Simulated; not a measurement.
## Ranking the SCF solutions of MnPtF₆

We look at MnPtF₆: the coordinates of a database entry, unrelaxed (space group R-3), with 8 atoms per cell. Forces or pressure are large there, so the entry is far from the computed equilibrium and may be faulty or of a sample under other conditions, or the chosen U doesn't suit it. Source: COD entry 1536610; the sample's temperature and pressure aren't taken into account, and it need not be the stable phase.

```yaml
crystal:
  lattice:
    - [2.54500, 1.46936, 4.74333]
    - [-2.54500, 1.46936, 4.74333]
    - [0.00000, -2.93871, 4.74333]
  atoms:
    - { symbol: F, position: [0.35100, 0.76100, 0.12800] }
    - { symbol: F, position: [0.76100, 0.12800, 0.35100] }
    - { symbol: F, position: [0.12800, 0.35100, 0.76100] }
    - { symbol: F, position: [0.64900, 0.23900, 0.87200] }
    - { symbol: F, position: [0.23900, 0.87200, 0.64900] }
    - { symbol: F, position: [0.87200, 0.64900, 0.23900] }
    - { symbol: Pt, position: [0.00000, 0.00000, 0.00000] }
    - { symbol: Mn, position: [0.50000, 0.50000, 0.50000] }
```

Site labels below count the atoms in this order, from 1.

Computed with an electronic-structure code, DFT, PBE+U, PAW, plane waves, scalar-relativistic.

* Hubbard term (Dudarev form): U − J = 3.9 eV on Mn d, on Löwdin-orthonormalised all-electron atomic orbitals
* Plane-wave cutoff: 420 eV
* k-point mesh: 5×5×5 (Γ-centred)
* Occupations: Gaussian smearing, 0.02 eV

Site moments are integrals over atomic spheres and don't add up to the total.

A static U favours moments and orbital order; the result depends on U and need not be the measured state. With one magnetic atom in the cell its copies can only be parallel; orders in a larger cell may lie lower.

Orders that need a larger cell or non-collinear spins weren't tried.

**Question.** All of these are converged solutions of the same Hamiltonian in the same cell. Rank them by free energy, lowest first.
A. non-magnetic (no spin polarisation), no gap on the k-mesh; pressure 8.3 GPa
B. spin-polarised, site moments Mn8 0.90 μB, total 1.00 μB per cell, a gap of 2.18 eV on the k-mesh; pressure 12.2 GPa
C. spin-polarised, site moments Mn8 4.13 μB, total 5.00 μB per cell, a gap of 2.38 eV on the k-mesh; pressure 15.1 GPa

**Answer.** C (0.0 meV/atom), B (301 meV/atom), A (562 meV/atom).

Time and hardware: 3 timed runs behind this (inputs of 8 atoms) needed 11 to 24 s of wall time each, on 2 threads (processor not recorded). The program was a development build.
